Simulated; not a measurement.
# NiH: convergence with the k mesh

Aim: hold NiH and all else fixed and vary the k mesh, to see how far energy and properties move.

Program: an electronic-structure code. Level of theory: DFT LDA, with the methods named in each step. These are calculated values, not measurements.

### Step 1. The starting structure

Symmetry: Fm-3m, No. 225, cubic system. The conventional cell has a = 3.677 Å, b = 3.677 Å, c = 3.677 Å, α = 90.00°, β = 90.00°, γ = 90.00°. Ni (site symmetry m-3m) has 6 H at 1.84 Å as nearest neighbours. H (site symmetry m-3m) is surrounded by 6 Ni at 1.84 Å.

Coordinates:

```cif
data_structure
_symmetry_space_group_name_H-M 'Fm-3m'
_symmetry_Int_Tables_number 225
_cell_length_a 3.6773
_cell_length_b 3.6773
_cell_length_c 3.6773
_cell_angle_alpha 90.000
_cell_angle_beta 90.000
_cell_angle_gamma 90.000
_cell_volume 49.73
loop_
_atom_site_label
_atom_site_type_symbol
_atom_site_symmetry_multiplicity
_atom_site_Wyckoff_symbol
_atom_site_fract_x
_atom_site_fract_y
_atom_site_fract_z
_atom_site_occupancy
Ni1 Ni 4 a 0.00000 0.00000 0.00000 1
H1 H 4 b 0.50000 0.00000 0.00000 1
```

The file gives the conventional cell by its symmetry; the runs use the cell typed in the input.

The cell is one relaxed in the Materials Project, used as it stands.

Atoms are numbered in the order of the input: Ni1, H2.

### Step 2. With k mesh [4, 4, 4]

The input, input.yaml:

```yaml
crystal:
  lattice:
    - [0.0, 1.8386712457, 1.8386712457]
    - [1.8386712457, 0.0, 1.8386712457]
    - [1.8386712457, 1.8386712457, 0.0]
  atoms:
    - { symbol: Ni, position: [0.0, 0.0, 0.0] }
    - { symbol: H, position: [0.5, 0.5, 0.5] }
kpoints:
  mp_grid: { grid: [4, 4, 4] }
scf:
  occupations: { method: fermi_dirac, width: 0.05 }
hamiltonian:
  xc: lda
  pseudopotentials: { kind: all_electron, lapw: { basis_error: 0.0005 } }
output:
  forces: true
  stress: true
  eigenvalues: true
```

Launch:

```bash
$ dft run input.yaml --threads 1 --pin off --max-ram 2048MiB --backend cpu --events-out ev --progress --plain --runs-dir out
```

The log of the run, cut to the lines that bear on the results:

```text
LAPW: plane waves up to 9.620 Å⁻¹, error target 5.0e-4 eV per atom; small_component_spin mean_spin; H in spheres of 0.622 Å, 1 of its electrons in bands, Dirac shells []; Ni in spheres of 1.216 Å, 18 of its electrons in bands, Dirac shells []
[...]
Pseudopotentials: kind: all_electron
Pseudopotential: Ni, LAPW, valence charge 18, Koelling and Harmon's equation, gaussian nucleus
Pseudopotential: H, LAPW, valence charge 1, Koelling and Harmon's equation, gaussian nucleus
Functional definition: SPW92
[...]
Crystal: 2 atoms, lattice volume = 12.432 Å³
Basis set: ecut = 352.5709674654776 eV, 169 PW (Γ), exchange–correlation at level 2
Bands: 14, of which v1, the nominal top of the filled ones, is band 10 counted from 1 (9 counted from 0)
Symmetry: 48 space group operations
Space group: Fm-3m (ITA 225), of the structure as read, at distance tolerance 2.3e-5 Å
k-points: 8 of 64
[...]
SCF iter   1: F=—  HF=-41332.458763 eV  |F-HF|=—  |Δ(HF+E_count)|=         —  Δρ=2.04e-2  dr2=2.92e-2  ethr=1.54e-4  ⟨swp⟩=2.9  Hψ=845  notcnv=0
[...]
SCF iter   9: F=-41332.372099 eV  HF=-41332.372099 eV  |F-HF|=3.28e-9  |Δ(HF+E_count)|=   9.28e-8  Δρ=1.88e-6  dr2=2.16e-10  ethr=2.19e-10  ⟨swp⟩=2.0  Hψ=296  notcnv=0
[...]
SCF converged after 9 iterations
Free energy (F): -41332.372099 eV
[...]
E sigma→0 (E₀):  -41332.366485 eV
Entropy (-TS):   -0.011227 eV (-5.614 meV/atom)
Fermi energy:    17.469816 eV
[...]
--- Forces (eV/Å), atoms counted from 1 ---
  atom   1  Ni    -0.00000000     0.00000000     0.00000000
  atom   2  H      0.00000000    -0.00000000    -0.00000000
[...]
--- Stress (GPa, compression-positive) ---
       -4.376501       0.000000      -0.000000
        0.000000      -4.376501      -0.000000
       -0.000000      -0.000000      -4.376501
  P = ⅓ Tr σ = -4.3765 GPa (-43.765 kbar)
--- Band table (eV; the first three rows and the last of 8) ---
  k-point 0: bands = ["-85.0375", "-45.8121", "-45.8121", "-45.8121", "4.6588", "15.1100", "15.1100", "15.1100", "15.9740", "15.9740", "32.3296", "38.3844", "38.3991", "38.3991"]
[...]
```

Run time: 1.7 s. Hardware: 1 thread of Arm Neoverse V1, shared host; peak memory 0.24 GiB.

Read from it: pressure -4.38 GPa; no gap.

### Step 3. With k mesh [4, 4, 4], PAW files

Changes to input.yaml since step 2:

```diff
@@ -14,3 +14,3 @@
   xc: lda
-  pseudopotentials: { kind: all_electron, lapw: { basis_error: 0.0005 } }
+  pseudopotentials: { kind: paw }
 output:
@@ -19 +19,6 @@
   eigenvalues: true
+  efg: { contact_densities: true }
+  write_density: true
+  write_potential: true
+  elf: true
+  volumetric_format: npy
```

Launch:

```bash
$ dft run input.yaml --threads 1 --pin off --max-ram 2048MiB --backend cpu --events-out ev --progress --plain --runs-dir out
```

The log of the run, cut to the lines that bear on the results:

```text
[...]
Pseudopotentials: kind: paw
Pseudopotential: Ni, paw, valence charge 18, recommended cutoff 420 eV (normal)
Pseudopotential: H, paw, valence charge 1, recommended cutoff 420 eV (normal)
[... 1 set-up line as earlier in the session ...]
[...]
Crystal: 2 atoms, lattice volume = 12.432 Å³
Basis set: ecut = 420 eV, 259 PW (Γ)
Bands: 14, of which v1, the nominal top of the filled ones, is band 10 counted from 1 (9 counted from 0)
[... 2 set-up lines as earlier in the session ...]
k-points: 8 of 64
[...]
SCF iter   1: F=—  HF=-5789.133878 eV  |F-HF|=—  |Δ(HF+E_count)|=         —  Δρ=1.36e-2  dr2=1.10e-2  ethr=1.77e-3  ⟨swp⟩=5.1  Hψ=552  notcnv=0
[...]
SCF iter   6: F=-5789.128755 eV  HF=-5789.128755 eV  |F-HF|=1.44e-9  |Δ(HF+E_count)|=   5.73e-9  Δρ=4.27e-6  dr2=9.58e-10  ethr=7.94e-11  ⟨swp⟩=5.8  Hψ=603  notcnv=0
[...]
--- Forces (eV/Å), atoms counted from 1 ---
  atom   1  Ni    -0.00000000     0.00000000     0.00000000
  atom   2  H      0.00000000    -0.00000000     0.00000000
[...]
--- Stress (GPa, compression-positive) ---
       -4.304950       0.000000      -0.000000
        0.000000      -4.304950      -0.000000
        0.000000      -0.000000      -4.304950
  P = ⅓ Tr σ = -4.3049 GPa (-43.049 kbar)
--- PAW observables at the nuclei: V_zz in 10²¹ V/m², potentials from the cell's mean, atoms counted from 1 ---
  atom   1  Ni V_zz =    +0.000000   η = 0.0000   by run symmetry: forbidden
            electrostatic potential = -3574.935088 V   contact ρ = 129687.200168 e/Å³
  atom   2  H  V_zz =    -0.000000   η = 0.0000   by run symmetry: forbidden
            electrostatic potential = -48.580051 V   contact ρ = 2.381059 e/Å³
--- Band table (eV; the first three rows and the last of 8) ---
  k-point 0: bands = ["-85.1628", "-45.9364", "-45.9364", "-45.9364", "4.5287", "14.9887", "14.9887", "14.9887", "15.8526", "15.8526", "32.1674", "38.2770", "38.3178", "38.3178"]
[...]
```

Wall time 1.4 s (1 thread of Arm Neoverse V1, shared host); peak memory 0.35 GiB.

Result: pressure -4.30 GPa; no gap.

### Step 4. With k mesh [8, 8, 8]

The input, input.yaml:

```yaml
crystal:
  lattice:
    - [0.0, 1.8386712457, 1.8386712457]
    - [1.8386712457, 0.0, 1.8386712457]
    - [1.8386712457, 1.8386712457, 0.0]
  atoms:
    - { symbol: Ni, position: [0.0, 0.0, 0.0] }
    - { symbol: H, position: [0.5, 0.5, 0.5] }
kpoints:
  mp_grid: { grid: [8, 8, 8] }
scf:
  occupations: { method: fermi_dirac, width: 0.05 }
hamiltonian:
  xc: lda
  pseudopotentials: { kind: all_electron, lapw: { basis_error: 0.0005 } }
output:
  forces: true
  stress: true
  eigenvalues: true
```

Launch:

```bash
$ dft run input.yaml --threads 1 --pin off --max-ram 2048MiB --backend cpu --events-out ev --progress --plain --runs-dir out
```

The log of the run, cut to the lines that bear on the results:

```text
LAPW: plane waves up to 9.620 Å⁻¹, error target 5.0e-4 eV per atom; small_component_spin mean_spin; H in spheres of 0.622 Å, 1 of its electrons in bands, Dirac shells []; Ni in spheres of 1.216 Å, 18 of its electrons in bands, Dirac shells []
[...]
[... 4 set-up lines as earlier in the session ...]
[...]
Crystal: 2 atoms, lattice volume = 12.432 Å³
Basis set: ecut = 352.5709674654776 eV, 169 PW (Γ), exchange–correlation at level 2
Bands: 14, of which v1, the nominal top of the filled ones, is band 10 counted from 1 (9 counted from 0)
[... 2 set-up lines as earlier in the session ...]
k-points: 29 of 512
[...]
SCF iter   6: F=-41332.528846 eV  HF=-41332.528846 eV  |F-HF|=0.00e0  |Δ(HF+E_count)|=   2.30e-7  Δρ=4.44e-6  dr2=1.01e-9  ethr=2.96e-10  ⟨swp⟩=2.9  Hψ=1108  notcnv=0
[...]
SCF converged after 6 iterations
Free energy (F): -41332.528846 eV
[...]
E sigma→0 (E₀):  -41332.524534 eV
Entropy (-TS):   -0.008625 eV (-4.312 meV/atom)
Fermi energy:    17.254425 eV
[...]
--- Forces (eV/Å), atoms counted from 1 ---
  atom   1  Ni    -0.00000000    -0.00000000     0.00000000
  atom   2  H      0.00000000     0.00000000     0.00000000
[...]
--- Stress (GPa, compression-positive) ---
       -7.608323      -0.000000      -0.000000
       -0.000000      -7.608323       0.000000
       -0.000000       0.000000      -7.608323
  P = ⅓ Tr σ = -7.6083 GPa (-76.083 kbar)
--- Band table (eV; the first three rows and the last of 29) ---
  k-point 0: bands = ["-85.0939", "-45.8664", "-45.8664", "-45.8664", "4.6607", "15.0685", "15.0685", "15.0685", "15.9282", "15.9282", "32.3371", "38.3875", "38.3995", "38.3995"]
[...]
```

Wall time 3.1 s (1 thread of Arm Neoverse V1, shared host); peak memory 0.26 GiB.

In short: pressure -7.61 GPa; no gap.

### Step 5. With k mesh [8, 8, 8], PAW files

Changes to input.yaml since step 4:

```diff
@@ -14,3 +14,3 @@
   xc: lda
-  pseudopotentials: { kind: all_electron, lapw: { basis_error: 0.0005 } }
+  pseudopotentials: { kind: paw }
 output:
@@ -19 +19,2 @@
   eigenvalues: true
+  efg: { contact_densities: true }
```

Launch:

```bash
$ dft run input.yaml --threads 1 --pin off --max-ram 2048MiB --backend cpu --events-out ev --progress --plain --runs-dir out
```

The log of the run, cut to the lines that bear on the results:

```text
[...]
[... 4 set-up lines as earlier in the session ...]
[...]
Crystal: 2 atoms, lattice volume = 12.432 Å³
Basis set: ecut = 420 eV, 259 PW (Γ)
Bands: 14, of which v1, the nominal top of the filled ones, is band 10 counted from 1 (9 counted from 0)
[... 2 set-up lines as earlier in the session ...]
k-points: 29 of 512
[...]
SCF iter   1: F=—  HF=-5789.290831 eV  |F-HF|=—  |Δ(HF+E_count)|=         —  Δρ=1.63e-2  dr2=1.34e-2  ethr=1.77e-3  ⟨swp⟩=5.4  Hψ=2002  notcnv=0
[...]
SCF iter   6: F=-5789.285283 eV  HF=-5789.285283 eV  |F-HF|=1.55e-10  |Δ(HF+E_count)|=   1.38e-9  Δρ=1.52e-6  dr2=9.11e-11  ethr=7.00e-11  ⟨swp⟩=3.3  Hψ=1468  notcnv=0
[...]
--- Forces (eV/Å), atoms counted from 1 ---
  atom   1  Ni    -0.00000000     0.00000000     0.00000000
  atom   2  H      0.00000000    -0.00000000    -0.00000000
[...]
--- Stress (GPa, compression-positive) ---
       -7.536875       0.000000       0.000000
        0.000000      -7.536875       0.000000
       -0.000000       0.000000      -7.536875
  P = ⅓ Tr σ = -7.5369 GPa (-75.369 kbar)
--- PAW observables at the nuclei: V_zz in 10²¹ V/m², potentials from the cell's mean, atoms counted from 1 ---
  atom   1  Ni V_zz =    +0.000000   η = 0.0000   by run symmetry: forbidden
            electrostatic potential = -3574.862886 V   contact ρ = 129686.674976 e/Å³
  atom   2  H  V_zz =    -0.000000   η = 0.0000   by run symmetry: forbidden
            electrostatic potential = -48.596598 V   contact ρ = 2.380453 e/Å³
--- Band table (eV; the first three rows and the last of 29) ---
  k-point 0: bands = ["-85.2196", "-45.9910", "-45.9910", "-45.9910", "4.5312", "14.9471", "14.9471", "14.9471", "15.8066", "15.8066", "32.1754", "38.2808", "38.3189", "38.3189"]
[...]
```

Wall time 1.5 s (1 thread of Arm Neoverse V1, shared host); peak memory 0.35 GiB.

This run gives: pressure -7.54 GPa; no gap.

### Step 6. With k mesh [11, 11, 11]

Changes to input.yaml since step 5:

```diff
@@ -9,3 +9,3 @@
 kpoints:
-  mp_grid: { grid: [8, 8, 8] }
+  mp_grid: { grid: [11, 11, 11] }
 scf:
@@ -14,3 +14,3 @@
   xc: lda
-  pseudopotentials: { kind: paw }
+  pseudopotentials: { kind: all_electron, lapw: { basis_error: 0.0005 } }
 output:
@@ -19,2 +19 @@
   eigenvalues: true
-  efg: { contact_densities: true }
```

Launch:

```bash
$ dft run input.yaml --threads 1 --pin off --max-ram 2048MiB --backend cpu --events-out ev --progress --plain --runs-dir out
```

The log of the run, cut to the lines that bear on the results:

```text
LAPW: plane waves up to 9.620 Å⁻¹, error target 5.0e-4 eV per atom; small_component_spin mean_spin; H in spheres of 0.622 Å, 1 of its electrons in bands, Dirac shells []; Ni in spheres of 1.216 Å, 18 of its electrons in bands, Dirac shells []
[...]
[... 4 set-up lines as earlier in the session ...]
[...]
Crystal: 2 atoms, lattice volume = 12.432 Å³
Basis set: ecut = 352.5709674654776 eV, 169 PW (Γ), exchange–correlation at level 2
Bands: 14, of which v1, the nominal top of the filled ones, is band 10 counted from 1 (9 counted from 0)
[... 2 set-up lines as earlier in the session ...]
k-points: 56 of 1331
[...]
the search or the solves at the SCF's close seem to have found levels that the self-consistency loop had missed (the run counts 1). By its estimate they hold under 1e-12 electrons; where the run keeps them, the occupations were computed again with them
SCF converged after 6 iterations
Free energy (F): -41332.526822 eV
[...]
E sigma→0 (E₀):  -41332.523022 eV
Entropy (-TS):   -0.007600 eV (-3.800 meV/atom)
Fermi energy:    17.138061 eV
[...]
--- Forces (eV/Å), atoms counted from 1 ---
  atom   1  Ni    -0.00000000     0.00000000    -0.00000000
  atom   2  H      0.00000000    -0.00000000    -0.00000000
[...]
--- Stress (GPa, compression-positive) ---
       -7.789950       0.000000       0.000000
        0.000000      -7.789950       0.000000
        0.000000       0.000000      -7.789950
  P = ⅓ Tr σ = -7.7900 GPa (-77.900 kbar)
--- Band table (eV; the first three rows and the last of 56) ---
  k-point 0: bands = ["-85.1151", "-45.8868", "-45.8868", "-45.8868", "4.6592", "15.0533", "15.0533", "15.0533", "15.9104", "15.9104", "32.3338", "38.3899", "38.3972", "38.3972"]
[...]
```

Run time: 5.3 s. Hardware: 1 thread of Arm Neoverse V1, shared host; peak memory 0.29 GiB.

In short: pressure -7.79 GPa; no gap.

### Step 7. With k mesh [11, 11, 11], PAW files

Changes to input.yaml since step 6:

```diff
@@ -14,3 +14,3 @@
   xc: lda
-  pseudopotentials: { kind: all_electron, lapw: { basis_error: 0.0005 } }
+  pseudopotentials: { kind: paw }
 output:
@@ -19 +19,2 @@
   eigenvalues: true
+  efg: { contact_densities: true }
```

Launch:

```bash
$ dft run input.yaml --threads 1 --pin off --max-ram 2048MiB --backend cpu --events-out ev --progress --plain --runs-dir out
```

The log of the run, cut to the lines that bear on the results:

```text
[...]
[... 4 set-up lines as earlier in the session ...]
[...]
Crystal: 2 atoms, lattice volume = 12.432 Å³
Basis set: ecut = 420 eV, 259 PW (Γ)
Bands: 14, of which v1, the nominal top of the filled ones, is band 10 counted from 1 (9 counted from 0)
[... 2 set-up lines as earlier in the session ...]
k-points: 56 of 1331
[...]
SCF iter   1: F=—  HF=-5789.289585 eV  |F-HF|=—  |Δ(HF+E_count)|=         —  Δρ=1.83e-2  dr2=1.70e-2  ethr=1.77e-3  ⟨swp⟩=5.4  Hψ=3950  notcnv=0
[...]
SCF iter   6: F=-5789.283249 eV  HF=-5789.283249 eV  |F-HF|=1.80e-10  |Δ(HF+E_count)|=   2.69e-9  Δρ=1.80e-6  dr2=1.21e-10  ethr=1.20e-10  ⟨swp⟩=3.4  Hψ=2891  notcnv=0
[...]
--- Forces (eV/Å), atoms counted from 1 ---
  atom   1  Ni    -0.00000000     0.00000000    -0.00000000
  atom   2  H      0.00000000    -0.00000000     0.00000000
[...]
--- Stress (GPa, compression-positive) ---
       -7.716473       0.000000       0.000000
        0.000000      -7.716473      -0.000000
        0.000000       0.000000      -7.716473
  P = ⅓ Tr σ = -7.7165 GPa (-77.165 kbar)
--- PAW observables at the nuclei: V_zz in 10²¹ V/m², potentials from the cell's mean, atoms counted from 1 ---
  atom   1  Ni V_zz =    +0.000000   η = 0.0000   by run symmetry: forbidden
            electrostatic potential = -3574.843860 V   contact ρ = 129686.756097 e/Å³
  atom   2  H  V_zz =    -0.000000   η = 0.0000   by run symmetry: forbidden
            electrostatic potential = -48.574274 V   contact ρ = 2.375657 e/Å³
--- Band table (eV; the first three rows and the last of 56) ---
  k-point 0: bands = ["-85.2405", "-46.0112", "-46.0112", "-46.0112", "4.5302", "14.9323", "14.9323", "14.9323", "15.7891", "15.7891", "32.1726", "38.2837", "38.3171", "38.3171"]
[...]
```

Run time: 1.8 s. Hardware: 1 thread of Arm Neoverse V1, shared host; peak memory 0.35 GiB.

Result: pressure -7.72 GPa; no gap.

### Step 8. With k mesh [21, 21, 21]

Changes to input.yaml since step 7:

```diff
@@ -9,3 +9,3 @@
 kpoints:
-  mp_grid: { grid: [11, 11, 11] }
+  mp_grid: { grid: [21, 21, 21] }
 scf:
@@ -14,3 +14,3 @@
   xc: lda
-  pseudopotentials: { kind: paw }
+  pseudopotentials: { kind: all_electron, lapw: { basis_error: 0.0005 } }
 output:
@@ -19,2 +19 @@
   eigenvalues: true
-  efg: { contact_densities: true }
```

Launch:

```bash
$ dft run input.yaml --threads 1 --pin off --max-ram 2048MiB --backend cpu --events-out ev --progress --plain --runs-dir out
```

The log of the run, cut to the lines that bear on the results:

```text
LAPW: plane waves up to 9.620 Å⁻¹, error target 5.0e-4 eV per atom; small_component_spin mean_spin; H in spheres of 0.622 Å, 1 of its electrons in bands, Dirac shells []; Ni in spheres of 1.216 Å, 18 of its electrons in bands, Dirac shells []
[...]
[... 4 set-up lines as earlier in the session ...]
[...]
Crystal: 2 atoms, lattice volume = 12.432 Å³
Basis set: ecut = 352.5709674654776 eV, 169 PW (Γ), exchange–correlation at level 2
Bands: 14, of which v1, the nominal top of the filled ones, is band 10 counted from 1 (9 counted from 0)
[... 2 set-up lines as earlier in the session ...]
k-points: 286 of 9261
[...]
the search or the solves at the SCF's close seem to have found levels that the self-consistency loop had missed (the run counts 1). By its estimate they hold under 1e-12 electrons; where the run keeps them, the occupations were computed again with them
SCF converged after 6 iterations
Free energy (F): -41332.530473 eV
[...]
E sigma→0 (E₀):  -41332.527285 eV
Entropy (-TS):   -0.006375 eV (-3.187 meV/atom)
Fermi energy:    17.182969 eV
[...]
--- Forces (eV/Å), atoms counted from 1 ---
  atom   1  Ni    -0.00000000     0.00000000    -0.00000000
  atom   2  H      0.00000000    -0.00000000    -0.00000000
[...]
--- Stress (GPa, compression-positive) ---
       -7.797745       0.000000      -0.000000
        0.000000      -7.797745      -0.000000
       -0.000000      -0.000000      -7.797745
  P = ⅓ Tr σ = -7.7977 GPa (-77.977 kbar)
--- Band table (eV; the first three rows and the last of 286) ---
  k-point 0: bands = ["-85.1067", "-45.8787", "-45.8787", "-45.8787", "4.6597", "15.0594", "15.0594", "15.0594", "15.9173", "15.9173", "32.3349", "38.3890", "38.3981", "38.3981"]
[...]
```

Run time: 24 s. Hardware: 1 thread of Arm Neoverse V1, shared host; peak memory 0.53 GiB.

This run gives: pressure -7.80 GPa; no gap.

### Step 9. With k mesh [21, 21, 21], PAW files

Changes to input.yaml since step 8:

```diff
@@ -14,3 +14,3 @@
   xc: lda
-  pseudopotentials: { kind: all_electron, lapw: { basis_error: 0.0005 } }
+  pseudopotentials: { kind: paw }
 output:
@@ -19 +19,2 @@
   eigenvalues: true
+  efg: { contact_densities: true }
```

Launch:

```bash
$ dft run input.yaml --threads 1 --pin off --max-ram 2048MiB --backend cpu --events-out ev --progress --plain --runs-dir out
```

The log of the run, cut to the lines that bear on the results:

```text
[...]
[... 4 set-up lines as earlier in the session ...]
[...]
Crystal: 2 atoms, lattice volume = 12.432 Å³
Basis set: ecut = 420 eV, 259 PW (Γ)
Bands: 14, of which v1, the nominal top of the filled ones, is band 10 counted from 1 (9 counted from 0)
[... 2 set-up lines as earlier in the session ...]
k-points: 286 of 9261
[...]
SCF iter   1: F=—  HF=-5789.292939 eV  |F-HF|=—  |Δ(HF+E_count)|=         —  Δρ=1.75e-2  dr2=1.54e-2  ethr=1.77e-3  ⟨swp⟩=5.6  Hψ=20187  notcnv=0
[...]
SCF iter   6: F=-5789.286901 eV  HF=-5789.286901 eV  |F-HF|=1.46e-10  |Δ(HF+E_count)|=   2.50e-9  Δρ=1.57e-6  dr2=9.26e-11  ethr=9.08e-11  ⟨swp⟩=3.3  Hψ=14535  notcnv=0
[...]
--- Forces (eV/Å), atoms counted from 1 ---
  atom   1  Ni    -0.00000000     0.00000000    -0.00000000
  atom   2  H      0.00000000    -0.00000000    -0.00000000
[...]
--- Stress (GPa, compression-positive) ---
       -7.726391      -0.000000       0.000000
       -0.000000      -7.726391       0.000000
        0.000000      -0.000000      -7.726391
  P = ⅓ Tr σ = -7.7264 GPa (-77.264 kbar)
--- PAW observables at the nuclei: V_zz in 10²¹ V/m², potentials from the cell's mean, atoms counted from 1 ---
  atom   1  Ni V_zz =    -0.000000   η = 0.0000   by run symmetry: forbidden
            electrostatic potential = -3574.850819 V   contact ρ = 129686.711790 e/Å³
  atom   2  H  V_zz =    -0.000000   η = 0.0000   by run symmetry: forbidden
            electrostatic potential = -48.582472 V   contact ρ = 2.377462 e/Å³
--- Band table (eV; the first three rows and the last of 286) ---
  k-point 0: bands = ["-85.2323", "-46.0032", "-46.0032", "-46.0032", "4.5305", "14.9383", "14.9383", "14.9383", "15.7959", "15.7959", "32.1736", "38.2826", "38.3177", "38.3177"]
[...]
```

Run time: 4 s. Hardware: 1 thread of Arm Neoverse V1, shared host; peak memory 0.41 GiB.

This run gives: pressure -7.73 GPa; no gap.

### Step 10. All runs together

| k mesh | energy from the last row of the method (meV/atom) | pressure (GPa) | SCF cycles, all passes | time |
| --- | --- | --- | --- | --- |
| 4×4×4, LAPW | 80.40 | -4.38 | 9 | 1.7 s |
| 4×4×4, PAW | 80.28 | -4.30 | 6 | 1.4 s |
| 8×8×8, LAPW | 1.38 | -7.61 | 6 | 3.1 s |
| 8×8×8, PAW | 1.37 | -7.54 | 6 | 1.5 s |
| 11×11×11, LAPW | 2.13 | -7.79 | 6 | 5.3 s |
| 11×11×11, PAW | 2.13 | -7.72 | 6 | 1.8 s |
| 21×21×21, LAPW | 0.00 | -7.80 | 6 | 24 s |
| 21×21×21, PAW | 0.00 | -7.73 | 6 | 4 s |

Energies are those extrapolated to zero smearing.

### Step 11. Outcome

| quantity | value |
| --- | --- |
| energy error of the loosest run (LAPW) | 80.4 meV/atom |
| within 1 meV/atom from | no run before the tightest |
| pressure, lowest to highest (LAPW) | -7.80 to -4.38 GPa |

**Reading.** At the loosest setting in the table the energy misses the tightest run by 80.4 meV/atom; even the run before the tightest is more than 1 meV/atom away, so the sweep hasn't shown convergence. Without a gap the Fermi surface must be resolved, so the energy converges slowly and unevenly with the mesh. The pressure spans 3.42 GPa (LAPW). The tightest run took 24 s against 1.7 s for the loosest. Spin polarisation is left out here, though a magnetic state may lie well lower.
